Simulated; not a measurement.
# P2W (C2/m) in the unnamed code: band structure with HSE06

Aim: the band structure of P2W with HSE06.

Everything below comes from runs of the unnamed code. Logs are shortened: lines on timing, memory, paths and dates and some standing lists are left out, and cuts for length are marked.

## Step 1: The structure

Symmetry: C2/m, No. 12, monoclinic system. Conventional cell: a = 8.500 Å, b = 3.168 Å, c = 7.466 Å, α = 90.00°, β = 119.37°, γ = 90.00°. W (site symmetry m) has 8 P at 2.46 to 2.64 Å as nearest neighbours. P (site symmetry m) has 5 W at 2.49 to 2.64 Å and 3 P at 2.76 to 2.78 Å as nearest neighbours. Around P (site symmetry m) lie 1 P at 2.19 Å and 3 W at 2.46 to 2.48 Å.

## Step 2: Band structure, HSE06

The input, input:

```
crystal:
  lattice:
    - [4.25, -1.584, 0.0]
    - [4.25, 1.584, 0.0]
    - [-3.6613405039, 0.0, 6.5065921737]
  atoms:
    - { symbol: W, position: [0.1582, 0.1582, 0.7065] }
    - { symbol: W, position: [0.8418, 0.8418, 0.2935] }
    - { symbol: P, position: [0.4012, 0.4012, 0.6032] }
    - { symbol: P, position: [0.5988, 0.5988, 0.3968] }
    - { symbol: P, position: [0.862, 0.862, 0.9759] }
    - { symbol: P, position: [0.138, 0.138, 0.0241] }
hamiltonian:
  xc: hse06
  pseudopotentials: { kind: paw }
kpoints:
  mp_grid: { grid: [6, 6, 4] }
  band_path:
    path:
      - [[0.5, 0.5, -0.5], [0.0, 0.0, 0.0], [0.0, 0.0, 0.5]]
      - [[0.5, 0.5, 0.0], [0.0, 0.0, 0.0], [0.0, -0.5, 0.0]]
      - [[0.5, 0.0, -0.5], [0.0, 0.0, 0.0], [0.0, -0.5, 0.5]]
      - [[0.5, 0.0, 0.0], [0.0, 0.0, 0.0]]
    npoints: 4
scf:
  occupations: { method: fermi_dirac, width: 0.05 }
  n_extra_bands: 15
output:
  forces: true
  stress: true
  eigenvalues: true
  fatbands: false
```

Potentials or basis: unnamed-code PAW.

Output:

```text
Warning: output.stress: scf.convergence.dr2_threshold = 1e-7 eV (the SCF's general default) is looser than the 6e-10 eV advised for a printed stress (1e-10 eV for each atom of the cell: 6). What an SCF threshold leaves in a stress goes as its square root, and in the free energy as the threshold itself, and one threshold admits the most on a small cell: of the crystals measured, under no hybrid functional and no lock of the moments, on runs that ended without the residual-converged pass, on stresses that held no estimate of that error, the worst erred by over 100 MPa in a component at 1e-7 eV an atom and by under 5 at 1e-10. Set scf.convergence.dr2_threshold to 6e-10 eV or tighter. The threshold is an SCF's pass mark: one that does not reach it within its budget of iterations ends unconverged, or closes short of it on a stop that the run arms, and scf.convergence.dr2_threshold's page says what that costs each kind of run
Warning: output.stress: scf.exx.energy_threshold = 1e-6 eV is looser than the 6e-8 eV advised for a stress under a hybrid functional (1e-8 eV for each atom of the cell: 6). Every SCF of the exchange loop can meet its threshold on dr2 while the loop round them stops early: no threshold on dr2 bounds what that leaves in the stress. Set scf.exx.energy_threshold to 6e-8 eV or tighter. The threshold is the loop's pass mark: a loop that does not reach it within its budget of cycles ends unconverged, and scf.exx.energy_threshold's page has the law
scf.n_extra_bands = 15 over 24 filled bands (N_el = 48.0): the run solves 39 bands
GPUs: using 1 of 1 available (devices: 1).
Engine: dft, x86_64-unknown-linux-gnu
Pseudopotentials: kind: paw
Pseudopotential: W, paw, valence charge 14, recommended cutoff 420 eV (normal), W.paw
Pseudopotential: P, paw, valence charge 5, recommended cutoff 420 eV (normal), P.paw
Functional definition: HSE06
  parameter a = 0.25
  parameter omega = 0.11/bohr
  exchange = pbe_x - a*pbe_x_sr(omega) + a*exact_x_sr(omega)
  correlation = pbe_c
device memory: the entry about to start is reckoned to put 2.5 GiB on a device that reports 69.9 GiB free (of which the cap on the GPU budget leaves the run 18.0 GiB)
GPU FFT provider: cuFFT
GPU libraries: cuBLAS 13.8.2, cuFFT 12.4.0, cuSOLVER 12.3.4
Crystal: 6 atoms, lattice volume = 87.605 Å³
Basis set: ecut = 420 eV, 1737 PW (Γ), exchange–correlation on 64×64×100 points (8 copies of the dense FFT grid, shifted against one another)
Bands: 39, of which v1, the nominal top of the filled ones, is band 24 counted from 1 (23 counted from 0)
Symmetry: 4 space group operations
Space group: C2/m (ITA 12), of the structure as read, at distance tolerance 4.4e-5 Å
k-points: 47 of 144
Non-local potential: W, projectors of the file, l = 0: 3, l = 1: 2, l = 2: 2, l = 3: 1
Non-local potential: P, projectors of the file, l = 0: 2, l = 1: 2, l = 2: 2
PAW form: soft (Blöchl's): semilocal exchange-correlation on the pseudo side does not see the compensation charge
PAW frozen core: W, regenerated for the run's functional, and the local potential with it (the file was generated under x = pbe(κ = 0.804, μ = 0.2195149727645171), c = pbe(β = 0.06672455060314922))
PAW frozen core: P, regenerated for the run's functional, and the local potential with it (the file was generated under x = pbe(κ = 0.804, μ = 0.2195149727645171), c = pbe(β = 0.06672455060314922))
PAW one-centre angular grid: W, 590 points (default); XC on 64 Gauss nodes
PAW one-centre angular grid: P, 110 points (default); XC on 64 Gauss nodes
Initial density: superposition of atomic densities (neutral atoms: chi_scale 0, normalization atom), corrected by the library's trained network
Initial wavefunctions: pseudopotential atomic-orbital guess
GPU buffer pool allocated for 51200 grid points (all kernels)
GPU transforms: local potential and band sums: pruned to the plane-wave sphere, on 32×32×50
Functional: x = pbe(κ = 0.804, μ = 0.2195149727645171), c = pbe(β = 0.06672455060314922), warm-up for x = pbe(κ = 0.804, μ = 0.2195149727645171) + 0.25 (exact − pbe) at short range (hse, ω = 0.20786987370883472 Å⁻¹), c = pbe(β = 0.06672455060314922); HSE06 as pw.x's `hse` composes it (authors' and Libxc's form: `xc: wpbeh`)
SCF iter   1: F=—  HF=-23794.661607 eV  |F-HF|=—  |Δ(HF+E_count)|=         —  Δρ=7.00e-3  dr2=2.14e-2  ethr=1.77e-3  ⟨swp⟩=9.8  Hψ=8358  notcnv=0
preconditioner: auto → Kerker (q_TF=auto, 2.468 Å⁻¹)  [metal: Δε(μ)=0.064 eV  Ē_g=10.485 eV  σ=0.050 eV  W_gap=0.30  n_scr=20 (ndim 8)  ℏωp=22.4 eV  f_vac=0.000  D(μ)=1.82/eV (n_scr^D=10)]
SCF iter   2: F=—  HF=-23794.661671 eV  |F-HF|=—  |Δ(HF+E_count)|=   6.45e-5  Δρ=3.95e-3  dr2=6.95e-3  ethr=4.46e-5  ⟨swp⟩=4.5  Hψ=3596  notcnv=0  defer=78
iter 3 solved again at ethr=2.07e-7 eV; its pass at ethr=1.45e-5 eV (dr2=9.96e-5 eV) is discarded
SCF iter   3: F=—  HF=-23794.662068 eV  |F-HF|=—  |Δ(HF+E_count)|=   3.97e-4  Δρ=3.94e-4  dr2=1.03e-4  ethr=2.07e-7  ⟨swp⟩=3.1  Hψ=8026  notcnv=0  defer=1
SCF iter   4: F=—  HF=-23794.662066 eV  |F-HF|=—  |Δ(HF+E_count)|=   2.04e-6  Δρ=7.59e-5  dr2=6.37e-6  ethr=2.07e-7  ⟨swp⟩=2.5  Hψ=3015  notcnv=0  defer=1
SCF iter   5: F=—  HF=-23794.662067 eV  |F-HF|=—  |Δ(HF+E_count)|=   3.22e-7  Δρ=2.41e-5  dr2=8.01e-7  ethr=1.33e-8  ⟨swp⟩=3.0  Hψ=3389  notcnv=0  defer=1
[... 27 lines left out ...]
hybrid outer 1: dexx = +1.693e-2 eV, tail = 2.53e-5 eV
GPU FFT provider: cuFFT
GPU libraries: cuBLAS 13.8.2, cuFFT 12.4.0, cuSOLVER 12.3.4
GPU buffer pool allocated for 51200 grid points (all kernels)
GPU transforms: local potential and band sums: pruned to the plane-wave sphere, on 32×32×50
Exchange kernel: α = 0.2500, screened, ω = 0.2079 Å⁻¹, Wigner–Seitz truncation, v(0) = 1046.0105 eV·Å³, q-mesh 6×6×4, nearest image of the exchange supercell L = 19.01 Å, pair-density grid 20×20×30, without the augmentation charges, whose exchange is taken in its separable form by FFT convolution over the k-point mesh (sized by the pseudopotential files, 20×27×45 at the most), smooth part of the exact exchange by density-matrix convolution in up to 4.92 GiB of GPU memory as planned if the GPU has room (build and FFT work areas not counted)
Frozen-core exchange: fock
SCF iter   1: F=—  HF=-23798.536846 eV  |F-HF|=—  |Δ(HF+E_count)|=         —  Δρ=6.04e-5  dr2=1.19e-6  ethr=2.64e-7  ⟨swp⟩=4.5  Hψ=4342  notcnv=0
preconditioner: auto → Kerker (q_TF=auto, 2.468 Å⁻¹)  [metal: Δε(μ)=0.017 eV  Ē_g=11.925 eV  σ=0.050 eV  W_gap=0.08  n_scr=20 (ndim 8)  ℏωp=22.4 eV  f_vac=0.000  D(μ)=1.27/eV (n_scr^D=4)]
SCF iter   2: F=—  HF=-23798.536846 eV  |F-HF|=—  |Δ(HF+E_count)|=   3.03e-9  Δρ=3.51e-5  dr2=3.99e-7  ethr=2.35e-9  ⟨swp⟩=3.8  Hψ=3566  notcnv=0  defer=2
SCF iter   3: F=—  HF=-23798.536846 eV  |F-HF|=—  |Δ(HF+E_count)|=   1.84e-7  Δρ=3.37e-6  dr2=1.16e-8  ethr=8.21e-10  ⟨swp⟩=4.3  Hψ=3694  notcnv=0  defer=2
SCF iter   4: F=—  HF=-23798.536846 eV  |F-HF|=—  |Δ(HF+E_count)|=   3.87e-9  Δρ=9.96e-7  dr2=1.15e-9  ethr=1.82e-11  ⟨swp⟩=5.4  Hψ=5154  notcnv=0  defer=9
SCF iter   5: F=-23798.536846 eV  HF=-23798.536846 eV  |F-HF|=4.26e-10  |Δ(HF+E_count)|=  2.76e-10  Δρ=6.82e-7  dr2=5.31e-10  ethr=1.64e-12  ⟨swp⟩=4.3  Hψ=3192  notcnv=0  defer=20
SCF 3 converged in 5 iterations: F = -23798.536846 eV  dr2 = 5.31e-10
  Residual-converged pass: ⟨swp⟩=3.0  Hψ=3778  notcnv=0  max |occ|·‖R‖ = 2.6e-7 eV (tolerance 2.7e-7 eV)  dr2=5.33e-10  dr2_onsite=1.69e-11  max |Δocc| = 8.0e-13
hybrid outer 2: dexx = +6.320e-7 eV, tail = 1.11e-8 eV, Δε = 1.90e-3 eV (about 4.67e-5 eV left of the loop's levels), ΔF = 1.26e-3 eV/Å (tail 3.36e-4)
device memory: the entry about to start is reckoned to put 0.9 GiB on a device that reports 74.1 GiB free (of which the cap on the GPU budget leaves the run 18.0 GiB)
NSCF: frozen V_eff on 32 k-points, pencils in batches of 32, up to order 172
hybrid SCF converged: 2 outer / 13 inner (+8 warm-up), last move |dexx| = 6.32e-7 eV, tail = 1.11e-8 eV
Stability not checked: this state was not tested for a lower state beside it, because the functional holds exact exchange (a hybrid, or Hartree-Fock), whose exchange loop this test does not read (fock_operator; see scf.lower_state_search)
Free energy (F): -23798.536846 eV
Frozen-core exchange: fock
Harris-Foulkes:  -23798.536846 eV  (|F-HF|=4.26e-10)
Internal energy: -23798.526428 eV  (E = F + TS)
E sigma→0 (E₀):  -23798.531637 eV
Entropy (-TS):   -0.010418 eV (-1.736 meV/atom)
Fermi energy:    15.654752 eV
--- Per-component energies (eV) ---
  E_band       = -268.955924
  E_kinetic    = 1193.715999
  E_local      = -2124.021164  (includes V_loc(G=0)·N_el)
  E_nonlocal   = 134.040750
  E_hartree    = 806.690142
  E_xc         = -630.347411
  E_vxc        = -583.273736  (∫ρ·V_xc dr)
  E_exx        = -114.617917  (= α·E_x^exact, valence–valence)
  E_paw        = -19445.750964  (= ΣΔE_a)
  E_vpaw       = -273.562767  (= ΣTr[D̂ρ^β])
  E_aug_tail   = -0.000100  (compensation charges beyond the density's cutoff)
  E_ewald      = -3612.087480
  E_core_change = -6.148285  (= ΣΔE_core)
  E_smearing   = -0.010418  (= −TS)
  E_closure    = -0.000000  (closes the sum)
  Σ components = -23798.536846   (vs F -23798.536846, Δ=0.00e0)
--- Forces (eV/Å), atoms counted from 1 ---
  atom   1  W     -0.06166933     0.00000000     0.08671277
  atom   2  W      0.06166933    -0.00000000    -0.08671277
  atom   3  P      0.09393555     0.00000000    -0.13762869
  atom   4  P     -0.09393555    -0.00000000     0.13762869
  atom   5  P      0.07798403     0.00000000     0.00184739
  atom   6  P     -0.07798403    -0.00000000    -0.00184739
  max |Σ_I F_I| component: 2.78e-17 eV/Å
--- Stress (GPa, compression-positive) ---
       -3.366008       0.000000      -0.439363
        0.000000      -2.033621       0.000000
       -0.439364       0.000000      -1.656790
  P = ⅓ Tr σ = -2.3521 GPa (-23.521 kbar)
--- Band table (eV; the first three rows and the last of 47) ---
  k-point 0: bands = ["-62.4611", "-62.4460", "-25.6175", "-25.3597", "-25.3378", "-25.3319", "-25.3093", "-25.3008", "-1.6558", "0.9505", "3.3416", "5.9814", "6.8666", "8.1018", "8.3829", "11.2621", "11.5859", "11.6196", "11.8308", "12.1302", "12.9604", "13.1608", "13.4660", "15.3028", "16.4493", "16.8700", "17.8409", "19.0855", "19.9550", "20.2863", "20.8543", "20.8911", "21.0368", "21.3949", "22.2806", "22.5593", "22.7673", "23.6972", "25.1415"]
  k-point 1: bands = ["-62.4611", "-62.4460", "-25.6114", "-25.3633", "-25.3389", "-25.3305", "-25.3082", "-25.3048", "-1.4205", "0.3433", "3.7660", "5.9485", "7.0464", "8.3143", "8.6145", "10.4653", "11.2133", "11.6282", "11.8982", "12.2902", "12.8865", "13.0884", "13.4771", "15.3612", "16.5758", "16.9819", "18.1006", "19.2752", "19.5037", "20.3491", "20.4252", "20.5388", "21.4497", "22.0444", "22.0833", "22.2664", "23.4913", "24.2392", "25.1829"]
  k-point 2: bands = ["-62.4611", "-62.4459", "-25.6050", "-25.3674", "-25.3400", "-25.3287", "-25.3090", "-25.3071", "-0.9507", "-0.3987", "4.0570", "5.9139", "7.5411", "8.3431", "8.8215", "9.7556", "11.2354", "11.5772", "11.8823", "12.1084", "12.1786", "13.7474", "13.8734", "14.4382", "17.3688", "17.8116", "18.2003", "18.4446", "18.7442", "19.8693", "20.7834", "20.8965", "21.7748", "22.2888", "22.4230", "22.5331", "23.5368", "23.9815", "25.4442"]
  k-point 46: bands = ["-62.4612", "-62.4460", "-25.6159", "-25.3736", "-25.3394", "-25.3322", "-25.3085", "-25.3025", "0.4549", "0.7768", "2.0651", "2.9055", "6.8795", "7.5222", "11.5527", "11.5988", "11.8757", "11.9131", "11.9199", "12.8536", "13.3554", "13.4797", "14.3911", "15.1155", "16.5461", "16.9255", "17.2222", "18.4094", "18.6385", "18.8439", "19.7162", "20.3706", "20.7650", "20.9800", "21.6870", "22.3136", "24.3874", "25.2924", "25.4523"]
```

Run time: 97 s. Hardware: 1 × NVIDIA H100 80GB HBM3 with 2 threads of AMD EPYC 7R13 (Zen 3), shared host; peak memory 3.6 GiB.

What came out:

* Free energy: -23798.5368 eV
* Pressure: -2.4 GPa
* Largest force: 0.167 eV/Å
* Band gap on the k mesh: none (metal or under the smearing width)

Forces in eV/Å, atoms in the order of the input:
```
W   -0.062  0.000  0.087
W    0.062  0.000 -0.087
P    0.094  0.000 -0.138
P   -0.094  0.000  0.138
P    0.078  0.000  0.002
P   -0.078  0.000 -0.002
```

Levels at the corners of the path, in eV from the Fermi level:
| point | band 22 | band 23 | band 24 | band 25 | band 26 | band 27 |
| --- | --- | --- | --- | --- | --- | --- |
| X | -2.18 | -1.26 | -0.54 | 0.89 | 1.27 | 1.57 |
| Γ | -2.49 | -2.19 | -0.35 | 0.79 | 1.22 | 2.19 |
| Y | -1.91 | -1.78 | -1.22 | 1.71 | 2.16 | 2.55 |
| L | -1.48 | -1.24 | -0.50 | -0.34 | 1.92 | 2.39 |
| Γ | -2.49 | -2.19 | -0.35 | 0.79 | 1.22 | 2.19 |
| Z | -3.28 | -2.37 | 0.33 | 2.01 | 2.17 | 2.46 |
| N | -3.24 | -2.17 | -1.05 | 1.06 | 1.81 | 2.77 |
| Γ | -2.49 | -2.19 | -0.35 | 0.79 | 1.22 | 2.19 |
| M | -3.24 | -2.17 | -1.05 | 1.06 | 1.81 | 2.77 |
| R | -3.28 | -2.37 | 0.33 | 2.01 | 2.17 | 2.46 |
| Γ | -2.49 | -2.19 | -0.35 | 0.79 | 1.22 | 2.19 |

Caveat: spin-orbit coupling is left out, which moves the levels of the heavy elements; the PAW data sets come from PBE, with cores solved anew for the run's functional, which leaves a small shift of forces and pressure; the thresholds are loose for stress.
